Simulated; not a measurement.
# TiSeS (P3m1): notebook

Aim: see how the results for TiSeS move with the level of theory and the settings. Levels: PBEsol, PBEsol+U. Tasks: relaxation of cell and atoms.

All numbers are computed with an electronic-structure code; they aren't measurements. Logs are shortened: lines on timing, memory, paths and dates and some standing lists are left out, and cuts for length are marked.

**1. Starting point**

Symmetry: P3m1, No. 156, trigonal system. The conventional cell has a = 3.488 Å, b = 3.488 Å, c = 6.182 Å, α = 90.00°, β = 90.00°, γ = 120.00°. Se (site symmetry 3m) is surrounded by 3 Ti at 2.57 Å. Around Ti (site symmetry 3m) lie 3 S at 2.41 Å and 3 Se at 2.57 Å. Around S (site symmetry 3m) lie 3 Ti at 2.41 Å.

The cell comes from a database or a generator and needn't be the stable form of this composition.

**2. Relaxation of cell and atoms, PBEsol**

Contents of input.yaml:

```yaml
crystal:
  lattice:
    - [3.4882679803, 0.0, 0.0]
    - [-1.7441339901, 3.0209286861, 0.0]
    - [0.0, 0.0, 6.18189375]
  atoms:
    - { symbol: Se, position: [0.6666666667, 0.3333333333, 0.24321068] }
    - { symbol: Ti, position: [0.3333333333, 0.6666666667, 0.9859768] }
    - { symbol: S, position: [0.0, 0.0, 0.77081351] }
hamiltonian:
  xc: pbesol
  pseudopotentials: { kind: paw }
kpoints:
  mp_grid: { grid: [9, 9, 5] }
scf:
  occupations: { method: fermi_dirac, width: 0.05 }
output:
  forces: true
  stress: true
  eigenvalues: true
relax:
  f_tol: 0.01
  max_steps: 40
  cell: { stress_tol: 0.05 }
```

Potentials or basis: built-in PAW.

Command:

```console
> dft run input.yaml --threads 2 --pin off --max-ram 5632MiB --backend cpu --events-out ev --progress --plain --runs-dir out
```

The program printed:

```text
Warning: RAYON_NUM_THREADS=2 ignored (pool sized by the plan → 2); use --threads N
Engine: dft, aarch64-unknown-linux-gnu
Pseudopotentials: kind: paw
Pseudopotential: Se, paw, valence charge 16, recommended cutoff 420 eV (normal), Se.paw
Pseudopotential: Ti, paw, valence charge 12, recommended cutoff 420 eV (normal), Ti.paw
Pseudopotential: S, paw, valence charge 6, recommended cutoff 420 eV (normal), S.paw
Functional definition: PBEsol
  exchange = pbesol_x
  correlation = pbesol_c
Crystal: 3 atoms, lattice volume = 65.144 Å³
Basis set: ecut = 420 eV, 1287 PW (Γ), exchange–correlation on 48×48×90 points (8 copies of the dense FFT grid, shifted against one another)
Bands: 21, of which v1, the nominal top of the filled ones, is band 17 counted from 1 (16 counted from 0)
Symmetry: 6 space group operations
Space group: P3m1 (ITA 156), of the structure as read, at distance tolerance 4.0e-5 Å
k-points: 50 of 405 (time reversal used)
Non-local potential: Se, projectors of the file, l = 0: 2, l = 1: 2, l = 2: 3, l = 3: 1
Non-local potential: Ti, projectors of the file, l = 0: 3, l = 1: 2, l = 2: 3, l = 3: 1
Non-local potential: S, projectors of the file, l = 0: 2, l = 1: 2, l = 2: 2
PAW form: soft (Blöchl's): semilocal exchange-correlation on the pseudo side does not see the compensation charge
PAW frozen core: Se, regenerated for the run's functional, and the local potential with it (the file was generated under x = pbe(κ = 0.804, μ = 0.2195149727645171), c = pbe(β = 0.06672455060314922))
PAW frozen core: Ti, regenerated for the run's functional, and the local potential with it (the file was generated under x = pbe(κ = 0.804, μ = 0.2195149727645171), c = pbe(β = 0.06672455060314922))
PAW frozen core: S, regenerated for the run's functional, and the local potential with it (the file was generated under x = pbe(κ = 0.804, μ = 0.2195149727645171), c = pbe(β = 0.06672455060314922))
PAW one-centre angular grid: Se, 590 points (default); XC on 64 Gauss nodes
PAW one-centre angular grid: Ti, 590 points (default); XC on 64 Gauss nodes
PAW one-centre angular grid: S, 110 points (default); XC on 64 Gauss nodes
Initial density: superposition of atomic densities (neutral atoms: chi_scale 0, normalization atom), corrected by the library's trained network
Initial wavefunctions: pseudopotential atomic-orbital guess
Functional: x = pbesol(κ = 0.804, μ = 0.12345679012345678), c = pbesol(β = 0.046)
SCF iter   1: F=—  HF=-8786.728969 eV  |F-HF|=—  |Δ(HF+E_count)|=         —  Δρ=4.77e-3  dr2=2.53e-2  ethr=1.77e-3  ⟨swp⟩=5.3  Hψ=4698  notcnv=0
preconditioner: auto → LDOS  [metal: Δε(μ)=0.056 eV  Ē_g=6.875 eV  σ=0.050 eV  W_gap=0.27  n_scr=22 (ndim 8)  ℏωp=18.4 eV  f_vac=0.060  D(μ)=0.59/eV (n_scr^D=2)  β→1.0]
SCF iter   2: F=—  HF=-8786.735364 eV  |F-HF|=—  |Δ(HF+E_count)|=   6.40e-3  Δρ=6.16e-3  dr2=6.45e-2  ethr=7.45e-5  ⟨swp⟩=2.0  Hψ=2200  notcnv=0
SCF iter   3: F=—  HF=-8786.725816 eV  |F-HF|=—  |Δ(HF+E_count)|=   9.55e-3  Δρ=3.34e-3  dr2=1.92e-2  ethr=7.45e-5  ⟨swp⟩=2.1  Hψ=1634  notcnv=0
SCF iter   4: F=—  HF=-8786.723138 eV  |F-HF|=—  |Δ(HF+E_count)|=   2.68e-3  Δρ=4.71e-4  dr2=4.43e-4  ethr=5.65e-5  ⟨swp⟩=1.9  Hψ=1413  notcnv=0
SCF iter   5: F=—  HF=-8786.723053 eV  |F-HF|=—  |Δ(HF+E_count)|=   8.53e-5  Δρ=1.29e-4  dr2=1.32e-5  ethr=1.30e-6  ⟨swp⟩=2.0  Hψ=1342  notcnv=0
SCF iter   6: F=—  HF=-8786.723058 eV  |F-HF|=—  |Δ(HF+E_count)|=   4.73e-6  Δρ=2.18e-5  dr2=3.57e-7  ethr=3.88e-8  ⟨swp⟩=2.6  Hψ=1733  notcnv=0
SCF iter   7: F=-8786.723058 eV  HF=-8786.723058 eV  |F-HF|=4.42e-10  |Δ(HF+E_count)|=   1.31e-7  Δρ=8.00e-6  dr2=3.57e-8  ethr=2.94e-10  ⟨swp⟩=5.3  Hψ=4135  notcnv=0
SCF 1 converged in 7 iterations: F = -8786.723058 eV  dr2 = 3.57e-8
relax step   1: F+E_penalty+E_count = -8786.72305785 eV  Δ(F+E_penalty+E_count) = +0.000e0 eV  max|allowed force component| = 1.532e-1 eV/Å  Δτ_max = 0.0000 Å  P = -2.756 GPa  Ω = 65.144 Å³  (7 SCF iters, dr2 threshold 1.00e-7 eV, accepted)
Crystal: 3 atoms, lattice volume = 59.125 Å³
Basis set: ecut = 420 eV, 1161 PW (Γ), exchange–correlation on 48×48×90 points (8 copies of the dense FFT grid, shifted against one another)
Initial density: handed on by an earlier stage of this run
Initial wavefunctions: those handed on with the density
iter 1 solved again at ethr=2.76e-3 eV; its pass at ethr=3.10e-3 eV (dr2=9.39e-1 eV) is discarded
SCF iter   1: F=—  HF=-8786.864113 eV  |F-HF|=—  |Δ(HF+E_count)|=         —  Δρ=2.21e-2  dr2=9.39e-1  ethr=2.76e-3  ⟨swp⟩=1.0  Hψ=6187  notcnv=0
preconditioner: auto → LDOS  [metal: Δε(μ)=0.025 eV  Ē_g=6.939 eV  σ=0.050 eV  W_gap=0.12  n_scr=22 (ndim 8)  ℏωp=19.3 eV  f_vac=0.014  D(μ)=1.44/eV (n_scr^D=4)  β→1.0]
SCF iter   2: F=—  HF=-8786.891680 eV  |F-HF|=—  |Δ(HF+E_count)|=   2.76e-2  Δρ=2.02e-2  dr2=9.34e-1  ethr=2.76e-3  ⟨swp⟩=2.4  Hψ=1599  notcnv=0
SCF iter   3: F=—  HF=-8786.753175 eV  |F-HF|=—  |Δ(HF+E_count)|=   1.39e-1  Δρ=5.60e-3  dr2=5.01e-2  ethr=2.75e-3  ⟨swp⟩=2.0  Hψ=1617  notcnv=0
SCF iter   4: F=—  HF=-8786.746980 eV  |F-HF|=—  |Δ(HF+E_count)|=   6.20e-3  Δρ=8.87e-4  dr2=5.38e-4  ethr=1.47e-4  ⟨swp⟩=2.0  Hψ=1466  notcnv=0
SCF iter   5: F=—  HF=-8786.746906 eV  |F-HF|=—  |Δ(HF+E_count)|=   7.35e-5  Δρ=1.38e-4  dr2=1.12e-5  ethr=1.58e-6  ⟨swp⟩=2.0  Hψ=1366  notcnv=0
SCF iter   6: F=—  HF=-8786.746902 eV  |F-HF|=—  |Δ(HF+E_count)|=   4.75e-6  Δρ=2.37e-5  dr2=2.58e-7  ethr=8.82e-10  ⟨swp⟩=3.5  Hψ=4926  notcnv=0
SCF iter   7: F=-8786.746902 eV  HF=-8786.746902 eV  |F-HF|=1.40e-8  |Δ(HF+E_count)|=   4.02e-8  Δρ=7.04e-6  dr2=2.35e-8  ethr=7.58e-10  ⟨swp⟩=2.0  Hψ=3947  notcnv=0
SCF 2 converged in 7 iterations: F = -8786.746902 eV  dr2 = 2.35e-8
relax step   2: F+E_penalty+E_count = -8786.74690162 eV  Δ(F+E_penalty+E_count) = -2.384e-2 eV  max|allowed force component| = 2.569e-1 eV/Å  Δτ_max = 0.1068 Å  P = -0.149 GPa  Ω = 59.125 Å³  energy of the carried Pulay correction = +4.456e-4 eV  (7 SCF iters, dr2 threshold 3.00e-7 eV, accepted)
[... 34 lines left out ...]
relax step   5: F+E_penalty+E_count = -8786.76842538 eV  Δ(F+E_penalty+E_count) = -4.667e-4 eV  max|allowed force component| = 8.994e-3 eV/Å  Δτ_max = 0.0167 Å  P = +0.041 GPa  Ω = 59.005 Å³  energy of the carried Pulay correction = +4.549e-4 eV  (6 SCF iters, dr2 threshold 1.02e-7 eV, accepted)
Crystal: 3 atoms, lattice volume = 59.137 Å³
iter 1 solved again at ethr=7.62e-7 eV; its pass at ethr=3.10e-3 eV (dr2=2.59e-4 eV) is discarded
SCF iter   1: F=—  HF=-8786.768493 eV  |F-HF|=—  |Δ(HF+E_count)|=         —  Δρ=4.01e-4  dr2=2.46e-4  ethr=7.62e-7  ⟨swp⟩=2.4  Hψ=5731  notcnv=0
preconditioner: auto → LDOS  [metal: Δε(μ)=0.103 eV  Ē_g=7.104 eV  σ=0.050 eV  W_gap=0.42  n_scr=22 (ndim 8)  ℏωp=19.3 eV  f_vac=0.016  D(μ)=0.58/eV (n_scr^D=2)  β→1.0]
SCF iter   2: F=—  HF=-8786.768614 eV  |F-HF|=—  |Δ(HF+E_count)|=   1.21e-4  Δρ=8.13e-4  dr2=1.23e-3  ethr=7.22e-7  ⟨swp⟩=2.0  Hψ=1750  notcnv=0  recentre
SCF iter   3: F=—  HF=-8786.768458 eV  |F-HF|=—  |Δ(HF+E_count)|=   1.56e-4  Δρ=1.57e-4  dr2=3.39e-5  ethr=7.22e-7  ⟨swp⟩=2.0  Hψ=1360  notcnv=0
SCF iter   4: F=—  HF=-8786.768445 eV  |F-HF|=—  |Δ(HF+E_count)|=   1.34e-5  Δρ=2.16e-5  dr2=1.90e-7  ethr=9.98e-8  ⟨swp⟩=2.0  Hψ=1220  notcnv=0
SCF iter   5: F=—  HF=-8786.768442 eV  |F-HF|=—  |Δ(HF+E_count)|=   2.68e-6  Δρ=6.11e-6  dr2=1.03e-8  ethr=4.81e-11  ⟨swp⟩=3.0  Hψ=4792  notcnv=0
SCF iter   6: F=-8786.768442 eV  HF=-8786.768442 eV  |F-HF|=1.39e-9  |Δ(HF+E_count)|=   8.89e-9  Δρ=1.48e-6  dr2=2.01e-9  ethr=3.02e-11  ⟨swp⟩=2.1  Hψ=3784  notcnv=0
SCF 6 converged in 6 iterations: F = -8786.768442 eV  dr2 = 2.01e-9
relax step   6: F+E_penalty+E_count = -8786.76844234 eV  Δ(F+E_penalty+E_count) = -1.696e-5 eV  max|allowed force component| = 4.586e-4 eV/Å  Δτ_max = 0.0033 Å  P = -0.004 GPa  Ω = 59.137 Å³  energy of the carried Pulay correction = +4.447e-4 eV  (6 SCF iters, dr2 threshold 1.63e-8 eV, accepted)
Basis set: ecut = 420 eV, 1135 PW (Γ), exchange–correlation on 48×48×80 points (8 copies of the dense FFT grid, shifted against one another)
Initial wavefunctions: pseudopotential atomic-orbital guess (no wavefunctions were taken with the density)
iter 1 solved again at ethr=1.60e-7 eV; its pass at ethr=3.10e-3 eV (dr2=5.45e-5 eV) is discarded
SCF iter   1: F=—  HF=-8786.767981 eV  |F-HF|=—  |Δ(HF+E_count)|=         —  Δρ=6.14e-5  dr2=2.88e-7  ethr=1.60e-7  ⟨swp⟩=3.0  Hψ=7037  notcnv=0
preconditioner: auto → LDOS  [metal: Δε(μ)=0.103 eV  Ē_g=7.101 eV  σ=0.050 eV  W_gap=0.42  n_scr=22 (ndim 8)  ℏωp=19.3 eV  f_vac=0.015  D(μ)=0.58/eV (n_scr^D=2)  β→1.0]
SCF iter   2: F=—  HF=-8786.767982 eV  |F-HF|=—  |Δ(HF+E_count)|=   1.34e-6  Δρ=1.05e-5  dr2=5.15e-8  ethr=8.48e-10  ⟨swp⟩=2.0  Hψ=1898  notcnv=0
SCF iter   3: F=—  HF=-8786.767982 eV  |F-HF|=—  |Δ(HF+E_count)|=   1.74e-7  Δρ=6.19e-6  dr2=4.65e-8  ethr=1.51e-10  ⟨swp⟩=2.0  Hψ=1907  notcnv=0
SCF iter   4: F=—  HF=-8786.767982 eV  |F-HF|=—  |Δ(HF+E_count)|=   1.05e-8  Δρ=4.11e-6  dr2=2.15e-8  ethr=1.37e-10  ⟨swp⟩=2.0  Hψ=1849  notcnv=0
SCF iter   5: F=—  HF=-8786.767982 eV  |F-HF|=—  |Δ(HF+E_count)|=   2.74e-9  Δρ=7.07e-7  dr2=3.82e-10  ethr=6.33e-11  ⟨swp⟩=2.0  Hψ=1171  notcnv=0
SCF iter   6: F=—  HF=-8786.767982 eV  |F-HF|=—  |Δ(HF+E_count)|=  3.27e-11  Δρ=2.77e-7  dr2=5.92e-11  ethr=1.12e-12  ⟨swp⟩=2.4  Hψ=1687  notcnv=0
SCF iter   7: F=-8786.767982 eV  HF=-8786.767982 eV  |F-HF|=1.82e-12  |Δ(HF+E_count)|=  3.64e-12  Δρ=5.17e-8  dr2=1.85e-12  ethr=1.00e-12  ⟨swp⟩=5.0  Hψ=4158  notcnv=0
SCF 7 converged in 7 iterations: F = -8786.767982 eV  dr2 = 1.85e-12
relax step   7: F+E_penalty+E_count = -8786.76798217 eV  Δ(F+E_penalty+E_count) = +4.602e-4 eV  max|allowed force component| = 4.778e-4 eV/Å  Δτ_max = 0.0000 Å  P = -0.001 GPa  Ω = 59.137 Å³  stress off target by 4.35e-3 GPa  SCF on the basis re-selected at this cell (its energy is not comparable with the rows above)  (7 SCF iters)
basis re-selected at this cell: Δ(F+E_penalty+E_count) = +4.602e-4 eV, ΔP = +0.003 GPa vs the last step (what re-selecting the basis moved, of the pressure what is left beyond the Pulay correction that the steps carried, after the strain that the cell walked since its last selection, with what the two solves' SCF thresholds leave and, on support functions, any second-order correction that the steps lacked; it is no measure of the basis error at this ecutwfc). The dense FFT grid was sized anew with the basis: this SCF ran on 24×24×40 points, the steps before it on 24×24×45, so part of this shift can come from that change (see relax.cell in the input reference). This SCF's stress stands 4.35e-3 GPa from its target on what of the cell is left free (relax.cell.stress_tol is 5.00e-2 GPa) and its largest allowed force component is 4.78e-4 eV/Å (relax.f_tol is 1.00e-2 eV/Å): within both
SCF converged after 7 iterations
Free energy (F): -8786.767982 eV
Harris-Foulkes:  -8786.767982 eV  (|F-HF|=1.82e-12)
Internal energy: -8786.762861 eV  (E = F + TS)
E sigma→0 (E₀):  -8786.765422 eV
Entropy (-TS):   -0.005121 eV (-1.707 meV/atom)
Fermi energy:    9.164492 eV
--- Per-component energies (eV) ---
  E_band       = -561.189746
  E_kinetic    = 498.389393
  E_local      = -3920.396700  (includes V_loc(G=0)·N_el)
  E_nonlocal   = -556.373913
  E_hartree    = 1840.926804
  E_xc         = -297.469328
  E_vxc        = -308.696519  (∫ρ·V_xc dr)
  E_paw        = -3473.471838  (= ΣΔE_a)
  E_vpaw       = 44.034889  (= ΣTr[D̂ρ^β])
  E_aug_tail   = -0.000474  (compensation charges beyond the density's cutoff)
  E_ewald      = -2879.576589
  E_core_change = 1.209784  (= ΣΔE_core)
  E_smearing   = -0.005121  (= −TS)
  E_closure    = 0.000000  (closes the sum)
  Σ components = -8786.767982   (vs F -8786.767982, Δ=0.00e0)
--- Forces (eV/Å), atoms counted from 1 ---
  atom   1  Se     0.00000000    -0.00000000     0.00016339
  atom   2  Ti     0.00000000     0.00000000    -0.00047797
  atom   3  S     -0.00000000     0.00000000     0.00031399
  max |Σ_I F_I| component: 5.90e-7 eV/Å
--- Stress (GPa, compression-positive) ---
        0.000324      -0.000000       0.000000
       -0.000000       0.000324       0.000000
        0.000000       0.000000      -0.004353
  P = ⅓ Tr σ = -0.0012 GPa (-0.012 kbar)
--- Band table (eV; the first three rows and the last of 50) ---
  k-point 0: bands = ["-48.0272", "-38.0746", "-38.0746", "-38.0495", "-38.0495", "-38.0375", "-24.3787", "-24.3433", "-24.3433", "-4.8896", "-3.2967", "3.5815", "6.5323", "6.5323", "8.9905", "9.7120", "9.7120", "9.7634", "9.7634", "10.0851", "12.7679"]
  k-point 1: bands = ["-48.0272", "-38.0746", "-38.0746", "-38.0495", "-38.0495", "-38.0375", "-24.3787", "-24.3433", "-24.3433", "-4.7926", "-3.4673", "3.9597", "6.5455", "6.5455", "8.1397", "9.6829", "9.6829", "9.7193", "9.7193", "10.4001", "12.8785"]
  k-point 2: bands = ["-48.0272", "-38.0746", "-38.0746", "-38.0495", "-38.0495", "-38.0375", "-24.3788", "-24.3433", "-24.3433", "-4.5629", "-3.8086", "4.8642", "6.5674", "6.5674", "6.8110", "9.5888", "9.5888", "9.7005", "9.7005", "10.6038", "13.0565"]
  k-point 49: bands = ["-48.0131", "-38.0730", "-38.0729", "-38.0503", "-38.0498", "-38.0360", "-24.4399", "-24.4351", "-24.3458", "-2.9517", "-2.8337", "4.5939", "4.7743", "5.1314", "6.0384", "6.9135", "6.9372", "10.4445", "10.5924", "10.6387", "12.6013"]
--- Relaxed structure (6 steps of the walk, 6 accepted, 1 SCFs on fresh bases) ---
  F+E_penalty+E_count = -8786.76798217 eV   max|allowed force component| = 4.778e-4 eV/Å   (the final SCF, on the basis selected at the relaxed cell)
  cell:  # Å, volume = 59.1367 Å³
    - [3.409092150449154, -2.8212282627251764e-11, -1.3061884858690803e-17]
    - [-1.7045460752001442, 2.952360406145195, -1.4387507410734697e-18]
    - [-2.314821706023953e-17, -1.6308824708559208e-17, 5.875555550200327]
  atoms:
    - { symbol: Se, position: [0.6666666666666665, 0.33333333333333315, 0.26038122766082483] }
    - { symbol: Ti, position: [0.33333333333333315, 0.6666666666666664, 0.9849270590547243] }
    - { symbol: S, position: [-2.114547457695303e-18, -1.0572737288476476e-18, 0.7546927032844504] }
```

Wall time 27 s (2 threads of Arm Neoverse V2, shared host); peak memory 0.42 GiB.

What came out:

* Free energy: -8786.7680 eV
* Relaxed volume: 19.71 Å³/atom
* Relaxed cell: a = 3.409 Å, b = 3.409 Å, c = 5.876 Å, α = 90.00°, β = 90.00°, γ = 120.00°
* Space group after relaxing (to 0.05 Å): P3m1 (No. 156)
* Energy gained by relaxing: 15.0 meV/atom
* Ionic steps: 7
* Pressure after relaxing: 0.0 GPa
* Band gap on the k mesh: none (metal or under the smearing width)

The path:
```
step  energy change (eV)  largest force (eV/Å)  volume (Å³)
   1              0.0000                0.1532        65.14
   2             -0.0238                0.2569        59.13
   3             -0.0420                0.1023        60.24
   4             -0.0449                0.0404        59.62
   5             -0.0454                0.0090        59.00
   6             -0.0454                0.0005        59.14
   7             -0.0449                0.0005        59.14
```

Final structure:
```yaml
crystal:
  lattice:
    - [3.40909, 0.00000, 0.00000]
    - [-1.70455, 2.95236, 0.00000]
    - [0.00000, 0.00000, 5.87556]
  atoms:
    - { symbol: Se, position: [0.66667, 0.33333, 0.26038] }
    - { symbol: Ti, position: [0.33333, 0.66667, 0.98493] }
    - { symbol: S, position: [0.00000, 0.00000, 0.75469] }
```

Caveat: the plane-wave basis is chosen anew once the cell has moved, so the energies of steps on either side of that aren't comparable; this functional lacks dispersion, which binds the layers, so the pressure and a relaxed spacing across them are unreliable; the PAW data sets come from PBE, with cores solved anew for the run's functional, which leaves a small shift of forces and pressure.

**3. Relaxation of cell and atoms, PBEsol+U**

input.yaml, as its differences from that of step 2:

```diff
@@ -12,2 +12,3 @@
   pseudopotentials: { kind: paw }
+  hubbard: { sites: [{ species: Ti, l: d, u_eff: 1.0 }] }
 kpoints:
@@ -20,2 +21,6 @@
   eigenvalues: true
+  write_density: true
+  write_potential: true
+  elf: true
+  volumetric_format: npy
 relax:
```

Potentials or basis: built-in PAW.

Command:

```console
> dft run input.yaml --threads 2 --pin off --max-ram 5632MiB --backend cpu --events-out ev --progress --plain --runs-dir out
```

Wall time 35 s (2 threads of Arm Neoverse V2, shared host); peak memory 0.47 GiB.

Results (log left out):

```yaml
Free_energy: -8785.8048 eV
Relaxed_volume: 20.04 Å³/atom
Relaxed_cell: a = 3.428 Å, b = 3.428 Å, c = 5.910 Å, α = 90.00°, β = 90.00°, γ = 120.00°
Space_group_after_relaxing_to_0.05_Å: P3m1 (No. 156)
Energy_gained_by_relaxing: 9.4 meV/atom
Ionic_steps: 7
Pressure_after_relaxing: 0.0 GPa
Band_gap_on_the_k_mesh: none (metal or under the smearing width)
```

The path:
| step | energy change (eV) | largest force (eV/Å) | volume (Å³) |
| --- | --- | --- | --- |
| 1 | 0.0000 | 0.0953 | 65.14 |
| 2 | -0.0127 | 0.2494 | 60.31 |
| 3 | -0.0259 | 0.0876 | 61.23 |
| 4 | -0.0279 | 0.0387 | 60.62 |
| 5 | -0.0284 | 0.0043 | 59.97 |
| 6 | -0.0284 | 0.0019 | 60.13 |
| 7 | -0.0281 | 0.0019 | 60.13 |

Final structure:
```xyz
3
Lattice="3.4276 0.0000 0.0000 -1.7138 2.9684 0.0000 0.0000 0.0000 5.9098" Properties=species:S:1:pos:R:3 pbc="T T T"
Se    1.7138    0.9895    1.5252
Ti    0.0000    1.9789    5.8226
S     0.0000    0.0000    4.4717
```

Levels at points of the mesh, in eV from the Fermi level:
| k point | band 13 | band 14 | band 15 | band 16 | band 17 | band 18 | band 19 | band 20 | band 21 |
| --- | --- | --- | --- | --- | --- | --- | --- | --- | --- |
| (0.00, 0.00, 0.00) | -2.75 | -2.75 | -0.28 | 0.44 | 0.44 | 0.51 | 0.51 | 0.91 | 3.44 |

Eigenvalues of the final occupation matrices:
| site | spin | trace | eigenvalues |
| --- | --- | --- | --- |
| site 1 | 1 | 1.37 | 0.18 0.21 0.21 0.38 0.38 |

Caveat: the plane-wave basis is chosen anew once the cell has moved, so the energies of steps on either side of that aren't comparable; this functional lacks dispersion, which binds the layers, so the pressure and a relaxed spacing across them are unreliable; U without spin polarisation on a metal has little footing; the PAW data sets come from PBE, with cores solved anew for the run's functional, which leaves a small shift of forces and pressure.
